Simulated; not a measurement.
# TaSe2 (P-3m1): a series of runs

The runs below take TaSe2 through single point, equation of state, with LDA.

Everything below comes from runs of the program. Logs are shortened: lines on timing, memory, paths and dates and some standing lists are left out, and cuts for length are marked.

## Step 1: The crystal as given

The structure is trigonal, space group P-3m1 (No. 164). Conventional cell: a = 3.510 Å, b = 3.510 Å, c = 6.600 Å, α = 90.00°, β = 90.00°, γ = 120.00°. Around Ta (site symmetry -3m) lie 6 Se at 2.60 Å. Se (site symmetry 3m) is surrounded by 3 Ta at 2.60 Å.

The cell is a database's computed one.

## Step 2: Single point, LDA, 22.06 Å³/atom (volume scaled by 0.94)

Input file input.yaml:

```yaml
crystal:
  lattice:
    - [3.4381980296, 0.0, 0.0]
    - [-1.7190990148, 2.9775668369, 0.0]
    - [0.0, 0.0, 6.4648753566]
  atoms:
    - { symbol: Ta, position: [0.0, 0.0, 0.0] }
    - { symbol: Se, position: [0.3333333333, 0.6666666667, 0.24660727] }
    - { symbol: Se, position: [0.6666666667, 0.3333333333, 0.75339273] }
kpoints:
  mp_grid: { grid: [9, 9, 4] }
scf:
  occupations: { method: fermi_dirac, width: 0.05 }
hamiltonian:
  xc: lda
  pseudopotentials: { kind: all_electron, lapw: { basis_error: 0.002 } }
output:
  forces: true
  stress: true
  eigenvalues: true
```

Potentials or basis: all-electron LAPW, scalar-relativistic.

Started as:

```sh
$ dft run input.yaml --threads 2 --pin off --max-ram 6144MiB --backend cpu --events-out ev --progress --plain --runs-dir out
```

The program printed:

```text
Warning: RAYON_NUM_THREADS=2 ignored (pool sized by the plan → 2); use --threads N
LAPW: plane waves up to 8.672 Å⁻¹, error target 2.0e-3 eV per atom; small_component_spin mean_spin; Se in spheres of 1.205 Å, 24 of its electrons in bands, Dirac shells []; Ta in spheres of 1.341 Å, 43 of its electrons in bands, Dirac shells [] (how accurate: hamiltonian.pseudopotentials.lapw.basis_error, Limitations)
Engine: dft, aarch64-unknown-linux-gnu
Pseudopotentials: kind: all_electron
Pseudopotential: Ta, LAPW, valence charge 43, lapw/all_electron/scalar/gaussian/Ta, Koelling and Harmon's equation, gaussian nucleus
Pseudopotential: Se, LAPW, valence charge 24, lapw/all_electron/scalar/gaussian/Se, Koelling and Harmon's equation, gaussian nucleus
Functional definition: SPW92
  exchange = slater_x
  correlation = pw_c
Crystal: 3 atoms, lattice volume = 66.184 Å³
Basis set: ecut = 286.5136211228579 eV, 737 PW (Γ), exchange–correlation at level 2
Bands: 55, of which v1, the nominal top of the filled ones, is band 46 counted from 1 (45 counted from 0)
Symmetry: 12 space group operations
Space group: P-3m1 (ITA 164), of the structure as read, at distance tolerance 4.0e-5 Å
k-points: 43 of 324
Non-local potential: Ta, projectors of the file, none
Non-local potential: Se, projectors of the file, none
Initial density: superposition of atomic densities (chi_scale 0.1, normalization cell, long waves kept (reshape's long-wave potential 0.35 eV rms))
Initial wavefunctions: plane waves of lowest kinetic energy (no species holds an atomic orbital)
Functional: x = slater, c = lda
iter 1 solved again at ethr=8.60e-4 eV; its pass at ethr=1.00e-1 eV (dr2=7.83e-1 eV) is discarded
SCF iter   1: F=—  HF=-556402.301733 eV  |F-HF|=—  |Δ(HF+E_count)|=         —  Δρ=3.01e-2  dr2=7.84e-1  ethr=8.60e-4  ⟨swp⟩=2.1  Hψ=14507  notcnv=0
preconditioner: auto → LDOS  [metal: Δε(μ)=0.023 eV  Ē_g=17.702 eV  σ=0.050 eV  W_gap=0.11  n_scr=34 (ndim 8)  ℏωp=25.4 eV  f_vac=0.186  D(μ)=1.92/eV (n_scr^D=10)  β→1.0]
SCF iter   2: F=—  HF=-556402.073177 eV  |F-HF|=—  |Δ(HF+E_count)|=   2.29e-1  Δρ=1.28e-2  dr2=1.63e-1  ethr=8.60e-4  ⟨swp⟩=3.0  Hψ=7590  notcnv=0
SCF iter   3: F=—  HF=-556402.001370 eV  |F-HF|=—  |Δ(HF+E_count)|=   7.18e-2  Δρ=4.39e-3  dr2=1.69e-2  ethr=1.79e-4  ⟨swp⟩=2.6  Hψ=7390  notcnv=0
SCF iter   4: F=—  HF=-556401.959492 eV  |F-HF|=—  |Δ(HF+E_count)|=   4.19e-2  Δρ=2.36e-3  dr2=4.69e-3  ethr=1.85e-5  ⟨swp⟩=2.0  Hψ=6961  notcnv=0
iter 5 solved again at ethr=2.41e-7 eV; its pass at ethr=5.15e-6 eV (dr2=2.20e-4 eV) is discarded
SCF iter   5: F=—  HF=-556401.957172 eV  |F-HF|=—  |Δ(HF+E_count)|=   2.32e-3  Δρ=5.97e-4  dr2=2.20e-4  ethr=2.41e-7  ⟨swp⟩=2.0  Hψ=11772  notcnv=0
SCF iter   6: F=—  HF=-556401.957110 eV  |F-HF|=—  |Δ(HF+E_count)|=   6.18e-5  Δρ=1.50e-4  dr2=1.30e-5  ethr=2.41e-7  ⟨swp⟩=2.0  Hψ=6961  notcnv=0
SCF iter   7: F=—  HF=-556401.957108 eV  |F-HF|=—  |Δ(HF+E_count)|=   2.21e-6  Δρ=3.58e-5  dr2=7.48e-7  ethr=1.43e-8  ⟨swp⟩=2.0  Hψ=6961  notcnv=0
SCF iter   8: F=-556401.957107 eV  HF=-556401.957107 eV  |F-HF|=1.43e-8  |Δ(HF+E_count)|=   1.19e-6  Δρ=9.54e-6  dr2=4.56e-8  ethr=8.22e-10  ⟨swp⟩=2.0  Hψ=6961  notcnv=0
SCF 1 converged in 8 iterations: F = -556401.957107 eV  dr2 = 4.56e-8
SCF converged after 8 iterations
Free energy (F): -556401.957107 eV
Harris-Foulkes:  -556401.957107 eV  (|F-HF|=1.43e-8)
Internal energy: -556401.940937 eV  (E = F + TS)
E sigma→0 (E₀):  -556401.949022 eV
Entropy (-TS):   -0.016170 eV (-5.390 meV/atom)
Fermi energy:    13.460515 eV
--- Per-component energies (eV) ---
  E_band       = -7603.185784
  E_kinetic    = 608697.556795
  E_xc         = -12990.738764
  E_electrostatic = -1152108.758968  (all electrons and nuclei)
  E_smearing   = -0.016170  (= −TS)
  E_closure    = 0.000000  (closes the sum)
  E_atoms      = -556380.452099  (free atoms, spherical and without spin; not in F)
  Σ components = -556401.957107   (vs F -556401.957107, Δ=0.00e0)
  Basis errors (estimates in eV, not in F): energy 8.7e-4 per atom: plane waves 7.2e-4 (4.2e-4 summed), levels above the bands 5.6e-82, relativity 9.6e-9, radial functions 1.5e-4, core shells 1.1e-7; eigenvalues (radial functions only) 2.2e-6; not estimated: angular momenta, meshes, grids; target (lapw.basis_error) 2.0e-3; muffin-tin radii Se 1.205 Å, Ta 1.341 Å
--- Forces (eV/Å), atoms counted from 1 ---
  atom   1  Ta     0.00000000    -0.00000000     0.00000000
  atom   2  Se     0.00000000     0.00000000     0.74675216
  atom   3  Se     0.00000000    -0.00000000    -0.74675216
  max |Σ_I F_I| component: 1.16e-18 eV/Å
--- Stress (GPa, compression-positive) ---
        0.472596      -0.000000       0.000000
       -0.000000       0.472596       0.000000
        0.000000       0.000000       3.652112
  P = ⅓ Tr σ = 1.5324 GPa (15.324 kbar)
--- Band table (eV; the first three rows and the last of 43) ---
  k-point 0: bands = ["-381.6033", "-381.6033", "-381.5697", "-203.6936", "-203.6936", "-203.6627", "-203.6594", "-203.6594", "-193.6705", "-193.6705", "-133.7138", "-133.7138", "-133.7138", "-133.7138", "-133.6982", "-133.6982", "-55.1081", "-34.4828", "-34.4828", "-34.4820", "-34.4820", "-34.4699", "-34.4699", "-34.4695", "-34.4695", "-34.4626", "-34.4621", "-21.6083", "-21.5977", "-21.5977", "-7.0160", "-6.9924", "-6.9702", "-6.9702", "-6.9557", "-6.9494", "-6.9494", "-1.5615", "-0.0056", "6.8059", "10.0800", "10.0800", "12.2065", "13.3229", "13.4695", "13.4695", "13.5871", "13.5871", "17.6509", "17.6509", "18.0048", "18.7508", "22.7835", "22.7835", "24.0280"]
  k-point 1: bands = ["-381.6033", "-381.6033", "-381.5697", "-203.6936", "-203.6936", "-203.6627", "-203.6594", "-203.6594", "-193.6705", "-193.6705", "-133.7138", "-133.7138", "-133.7138", "-133.7138", "-133.6982", "-133.6982", "-55.1081", "-34.4828", "-34.4828", "-34.4820", "-34.4820", "-34.4699", "-34.4699", "-34.4695", "-34.4695", "-34.4625", "-34.4622", "-21.6084", "-21.5977", "-21.5977", "-7.0160", "-6.9924", "-6.9702", "-6.9702", "-6.9557", "-6.9494", "-6.9494", "-1.4794", "-0.1528", "7.2072", "10.0899", "10.0899", "11.0444", "13.4169", "13.4169", "13.5814", "13.5814", "13.9846", "17.7821", "17.7821", "18.5943", "18.9964", "22.8333", "22.8644", "22.8644"]
  k-point 2: bands = ["-381.6033", "-381.6033", "-381.5697", "-203.6936", "-203.6936", "-203.6627", "-203.6594", "-203.6594", "-193.6705", "-193.6705", "-133.7138", "-133.7138", "-133.7138", "-133.7138", "-133.6982", "-133.6982", "-55.1081", "-34.4828", "-34.4828", "-34.4819", "-34.4819", "-34.4698", "-34.4698", "-34.4695", "-34.4695", "-34.4624", "-34.4623", "-21.6084", "-21.5977", "-21.5977", "-7.0160", "-6.9924", "-6.9702", "-6.9702", "-6.9557", "-6.9494", "-6.9494", "-1.3781", "-0.3162", "7.7685", "10.0873", "10.1000", "10.1000", "13.3660", "13.3660", "13.5753", "13.5753", "14.2715", "17.9177", "17.9177", "18.9208", "19.8815", "21.7954", "22.9231", "22.9231"]
  k-point 42: bands = ["-381.6033", "-381.6033", "-381.5697", "-203.6936", "-203.6936", "-203.6627", "-203.6594", "-203.6594", "-193.6705", "-193.6705", "-133.7138", "-133.7138", "-133.7138", "-133.7138", "-133.6982", "-133.6982", "-55.0982", "-34.4824", "-34.4812", "-34.4812", "-34.4804", "-34.4700", "-34.4700", "-34.4696", "-34.4695", "-34.4609", "-34.4609", "-21.7566", "-21.7566", "-21.5506", "-7.0079", "-6.9995", "-6.9695", "-6.9695", "-6.9542", "-6.9542", "-6.9477", "0.4613", "0.4613", "8.1868", "8.3039", "8.3039", "9.8701", "10.1671", "10.1671", "14.7395", "14.7395", "14.7742", "18.2410", "18.2410", "20.6463", "20.7552", "20.9684", "20.9684", "24.6502"]
```

Run time: 20 s. Hardware: 2 threads of Arm Neoverse V1, shared host; peak memory 0.51 GiB.

Results:

* Free energy: -556401.9571 eV
* Pressure: 1.5 GPa
* Largest force: 0.747 eV/Å
* Band gap on the k mesh: none (metal or under the smearing width)

## Step 3: Single point, LDA, 22.53 Å³/atom (volume scaled by 0.96)

input.yaml: that of step 2 with these lines changed.

```diff
@@ -2,5 +2,5 @@
   lattice:
-    - [3.4381980296, 0.0, 0.0]
-    - [-1.7190990148, 2.9775668369, 0.0]
-    - [0.0, 0.0, 6.4648753566]
+    - [3.4624114895, 0.0, 0.0]
+    - [-1.7312057448, 2.9985363083, 0.0]
+    - [0.0, 0.0, 6.5104041478]
   atoms:
```

Potentials or basis: all-electron LAPW, scalar-relativistic.

Started as:

```sh
$ dft run input.yaml --threads 2 --pin off --max-ram 6144MiB --backend cpu --events-out ev --progress --plain --runs-dir out
```

It took 21 s on 2 threads of Arm Neoverse V1, shared host; peak memory 0.51 GiB.

The run converged. Its results:

- Free energy: -556401.9598 eV
- Pressure: -0.9 GPa
- Largest force: 0.407 eV/Å
- Band gap on the k mesh: none (metal or under the smearing width)

## Step 4: Single point, LDA, 23.00 Å³/atom (volume scaled by 0.98)

input.yaml: that of step 3 with these lines changed.

```diff
@@ -2,5 +2,5 @@
   lattice:
-    - [3.4624114895, 0.0, 0.0]
-    - [-1.7312057448, 2.9985363083, 0.0]
-    - [0.0, 0.0, 6.5104041478]
+    - [3.486290944, 0.0, 0.0]
+    - [-1.7431454721, 3.0192165225, 0.0]
+    - [0.0, 0.0, 6.5553049057]
   atoms:
```

Started as:

```sh
$ dft run input.yaml --threads 2 --pin off --max-ram 6144MiB --backend cpu --events-out ev --progress --plain --runs-dir out
```

Wall time 20 s (2 threads of Arm Neoverse V1, shared host); peak memory 0.5 GiB.

The run converged. Its results:

```yaml
Free_energy: -556401.9424 eV
Pressure: -3.0 GPa
Largest_force: 0.093 eV/Å
Band_gap_on_the_k_mesh: none (metal or under the smearing width)
```

## Step 5: Single point, LDA, 23.47 Å³/atom

input.yaml: that of step 4 with these lines changed.

```diff
@@ -2,5 +2,5 @@
   lattice:
-    - [3.486290944, 0.0, 0.0]
-    - [-1.7431454721, 3.0192165225, 0.0]
-    - [0.0, 0.0, 6.5553049057]
+    - [3.5098476785, 0.0, 0.0]
+    - [-1.7549238393, 3.039617253, 0.0]
+    - [0.0, 0.0, 6.59959885]
   atoms:
```

Started as:

```sh
$ dft run input.yaml --threads 2 --pin off --max-ram 6144MiB --backend cpu --events-out ev --progress --plain --runs-dir out
```

Run time: 20 s. Hardware: 2 threads of Arm Neoverse V1, shared host; peak memory 0.5 GiB.

The run converged. Its results:

- Free energy: -556401.9071 eV
- Pressure: -5.0 GPa
- Largest force: 0.197 eV/Å
- Band gap on the k mesh: none (metal or under the smearing width)

## Step 6: Single point, LDA, 23.94 Å³/atom (volume scaled by 1.02)

input.yaml: that of step 5 with these lines changed.

```diff
@@ -2,5 +2,5 @@
   lattice:
-    - [3.5098476785, 0.0, 0.0]
-    - [-1.7549238393, 3.039617253, 0.0]
-    - [0.0, 0.0, 6.59959885]
+    - [3.5330923803, 0.0, 0.0]
+    - [-1.7665461902, 3.0597477552, 0.0]
+    - [0.0, 0.0, 6.6433060764]
   atoms:
```

Potentials or basis: all-electron LAPW, scalar-relativistic.

Started as:

```sh
$ dft run input.yaml --threads 2 --pin off --max-ram 6144MiB --backend cpu --events-out ev --progress --plain --runs-dir out
```

It took 21 s on 2 threads of Arm Neoverse V1, shared host; peak memory 0.49 GiB.

The run converged. Its results:

```yaml
Free_energy: -556401.8559 eV
Pressure: -6.7 GPa
Largest_force: 0.467 eV/Å
Band_gap_on_the_k_mesh: none (metal or under the smearing width)
```

## Step 7: Single point, LDA, 24.41 Å³/atom (volume scaled by 1.04)

input.yaml: that of step 6 with these lines changed.

```diff
@@ -2,5 +2,5 @@
   lattice:
-    - [3.5330923803, 0.0, 0.0]
-    - [-1.7665461902, 3.0597477552, 0.0]
-    - [0.0, 0.0, 6.6433060764]
+    - [3.5560351814, 0.0, 0.0]
+    - [-1.7780175908, 3.0796168039, 0.0]
+    - [0.0, 0.0, 6.6864456363]
   atoms:
```

Started as:

```sh
$ dft run input.yaml --threads 2 --pin off --max-ram 6144MiB --backend cpu --events-out ev --progress --plain --runs-dir out
```

Run time: 20 s. Hardware: 2 threads of Arm Neoverse V1, shared host; peak memory 0.47 GiB.

The run converged. Its results:

```yaml
Free_energy: -556401.7900 eV
Pressure: -8.3 GPa
Largest_force: 0.716 eV/Å
Band_gap_on_the_k_mesh: none (metal or under the smearing width)
```

## Step 8: Single point, LDA, 24.88 Å³/atom (volume scaled by 1.06)

input.yaml: that of step 7 with these lines changed.

```diff
@@ -2,5 +2,5 @@
   lattice:
-    - [3.5560351814, 0.0, 0.0]
-    - [-1.7780175908, 3.0796168039, 0.0]
-    - [0.0, 0.0, 6.6864456363]
+    - [3.5786856977, 0.0, 0.0]
+    - [-1.7893428489, 3.0992327264, 0.0]
+    - [0.0, 0.0, 6.7290356103]
   atoms:
```

Started as:

```sh
$ dft run input.yaml --threads 2 --pin off --max-ram 6144MiB --backend cpu --events-out ev --progress --plain --runs-dir out
```

It took 20 s on 2 threads of Arm Neoverse V1, shared host; peak memory 0.47 GiB.

The run converged. Its results:

```yaml
Free_energy: -556401.7112 eV
Pressure: -9.6 GPa
Largest_force: 0.946 eV/Å
Band_gap_on_the_k_mesh: none (metal or under the smearing width)
```

## Step 9: Equation of state, LDA

Potentials or basis: all-electron LAPW, scalar-relativistic.

This step only gathers the single runs of the series.

What came out:

```
Equilibrium volume                        : 22.35 Å³/atom
Bulk modulus at fixed shape and positions : 112 GPa
Pressure derivative of the bulk modulus   : 4.1
```

Energy against volume, from the lowest point:
| volume (Å³/atom) | energy (meV/atom) |
| --- | --- |
| 22.061 | 0.88 |
| 22.531 | 0.00 |
| 23.000 | 5.79 |
| 23.469 | 17.56 |
| 23.939 | 34.61 |
| 24.408 | 56.58 |
| 24.878 | 82.86 |

Caveat: the cell was scaled at fixed shape and fractional positions, which overstates the stiffness of a crystal with free parameters, most of all of layers and chains. The run has no spin-orbit coupling, so splittings on Ta are missing.
